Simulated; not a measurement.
# SrPd₂: computed properties

Level of theory: DFT PBE, scalar-relativistic, plane waves, PAW.

Settings: cutoff 420 eV, Γ-centred mesh 8×8×8 on the computed 6-atom cell, Gaussian smearing of 0.10 eV; no spin polarisation.

The structure is relaxed at this level of theory with its symmetry kept. Whether it is the stable form of this composition wasn't checked.

```cif
data_structure
_symmetry_space_group_name_H-M 'P 1'
_symmetry_Int_Tables_number 1
_cell_length_a 5.6081
_cell_length_b 5.6081
_cell_length_c 5.6081
_cell_angle_alpha 60.000
_cell_angle_beta 60.000
_cell_angle_gamma 60.000
_cell_volume 124.72
loop_
_atom_site_label
_atom_site_type_symbol
_atom_site_fract_x
_atom_site_fract_y
_atom_site_fract_z
_atom_site_occupancy
Sr1 Sr 0.50000 0.50000 0.50000 1
Sr2 Sr 0.75000 0.75000 0.75000 1
Pd1 Pd 0.12500 0.12500 0.12500 1
Pd2 Pd 0.62500 0.12500 0.12500 1
Pd3 Pd 0.12500 0.12500 0.62500 1
Pd4 Pd 0.12500 0.62500 0.12500 1
```

Formation energy from the elements' standard states (uncorrected)?

-0.636 eV/atom.

Density of states at the Fermi level?

1.85 states/eV per cell.

Bulk modulus?

81 GPa.

Its pressure derivative?

4.9.

Bader charges (e)?

Sr (2 in the cell) 1.28, Pd (4 in the cell) -0.64.

Run times: 11 of the runs behind this needed 2.9 to 79 s of wall time each (median 12 s), on one thread of Arm Neoverse V1 (where recorded). For example: PBE single point (8 runs), 9.7 to 79 s each; PBE cell relaxation, 66 s. The times give a sense of scale, and aren't a controlled comparison. Some hosts were shared, so the times are rough. The program was a development build.
